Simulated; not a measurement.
Ionic part of the dielectric constant of RbCl at 41 GPa, mode by mode

Level of theory: DFT PBE, scalar-relativistic, plane waves, PAW. Cutoff 420 eV, 6×6×6 k-points (Γ-centred), fixed occupations. No spin polarisation. Phonons by linear response, acoustic sum rule imposed.

Symmetry: Pm-3m, No. 221, cubic system. Conventional cell: a = 3.290 Å, b = 3.290 Å, c = 3.290 Å, α = 90.00°, β = 90.00°, γ = 90.00°. Rb (site symmetry m-3m) is surrounded by 8 Cl at 2.85 Å. Around Cl (site symmetry m-3m) lie 8 Rb at 2.85 Å.

Other phases may be more stable at this pressure.

The primitive cell has V = 35.61 Å³ and ε∞,xx = 3.773. Each polar mode adds Δε = (4.92064×10⁷/V)·S/ν² along x, with S its oscillator strength in e²/amu, ν in cm⁻¹ and V in Å³.

Question: From these modes, find each Δε and ε0,xx.
| ν (cm⁻¹) | S_xx (e²/amu) |
| --- | --- |
| 293.3 | 0.06522 |

Answer:
```tsv
ν (cm⁻¹)	Δε
293.3	1.05
```

The sum is 1.047, so ε0,xx = 4.82; the run's tensor has 4.82.

Question: Where do the longitudinal modes lie for a wave vector along x?

Answer: At 332 cm⁻¹. The Lyddane–Sachs–Teller product Π(ν_LO/ν_TO)² = 1.28 matches ε0/ε∞ = 1.28.

This CsCl-type form isn't the usual stable structure of the compound at low pressure.

Timing: the PBE phonon run behind this took 10 s of wall time on one thread (processor not recorded). The program was a development build.
